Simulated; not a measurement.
Level of theory: DFT PBEsol, scalar-relativistic, plane waves, PAW.

Plane waves to 420 eV, a k mesh through Γ of 12×12×14 on the computed 2-atom cell and Gaussian smearing (0.10 eV); no spin polarisation.

```yaml
crystal:
  lattice:
    - [-1.94235, 1.94698, 3.02773]
    - [1.92608, -1.97316, 3.03405]
    - [1.94335, 1.97417, -3.04441]
  atoms:
    - { symbol: Ge, position: [0.99052, 0.99758, 0.99238] }
    - { symbol: As, position: [0.42348, 0.41642, 0.00762] }
```

**Question.** Is this geometry at equilibrium? Which atom feels the largest force?

**Answer.** It isn't. Atom 2 (As) feels (0.02, -0.03, 0.05) eV/Å, 0.059 eV/Å in size, and symmetry-related atoms feel the same size.

**Question.** Give all forces and the stress.

**Answer.**
```csv
atom,Fx,Fy,Fz
Ge1,-0.016,0.029,-0.049
As2,0.016,-0.029,0.049
```
Stress (GPa, compression positive):
```
 -9.27   0.04   0.10
  0.04 -10.28  -0.46
  0.10  -0.46  -4.03
```

The PBEsol single point behind this (2 atoms in its input) took 71 s (wall time) on one thread (processor not recorded). The program was a development build.
